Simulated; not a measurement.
# One structure, 4 elements: BP, AlP, GaP, InP

Plane-wave DFT with scalar-relativistic PAW potentials, cutoff 420 eV, Γ-centred meshes chosen by cell and gap, Gaussian smearing with energies taken to zero width. Every cell was relaxed (cell and atoms) in a run of its own, within the symmetry of its start. Functional: LDA.

All members share space group P6_3mc and the same sites; only the element on one set of sites changes (B, Al, Ga, In). Members needn't be the stable form of their composition. Energies over the elements, where given, are against the elements' standard states in the same functional (H₂, N₂, O₂ and halogens uncorrected, Hg as a solid). The first member:

Space group P6_3mc (No. 186). a = 3.158 Å, b = 3.158 Å, c = 5.241 Å, α = 90.00°, β = 90.00°, γ = 120.00°
```tsv
atom	site	symmetry	x	y	z
B	2b	3m.	0.6667	0.3333	0.5005
P	2b	3m.	0.6667	0.3333	0.8745
```

Question: How do size, gap and binding change down the group?

Answer:
| compound | V (Å³/atom) | a (Å) | c (Å) | gap on mesh (eV) | energy over elements (eV/atom) |
| --- | --- | --- | --- | --- | --- |
| BP | 11.32 | 3.158 | 5.241 | 0.79 | -0.443 |
| AlP | 20.05 | 3.835 | 6.299 | 1.79 | -0.599 |
| GaP | 19.58 | 3.799 | 6.265 | 1.29 | -0.406 |
| InP | 24.72 | 4.111 | 6.754 | 0.64 | -0.211 |

Over the series the volume has no steady trend down the group (least for B); the gap has no steady trend; binding against the elements is strongest for Al. Ga is no larger than Al here (19.58 against 20.05 Å³/atom), as one expects from the filled 3d shell's poor screening.

Time and hardware: 9 timed runs behind this took 0.89 to 92 s of wall time each (median 21 s), on 1 to 8 threads of various AMD EPYC, Arm Neoverse and Intel Xeon processors (where recorded). Launch command of the longest: `dft run input.yaml --threads 1 --pin off --max-ram 2560MiB --backend cpu --events-out ev --progress --plain --runs-dir out`. Some hosts were shared, so the times are rough. The program was a development build.
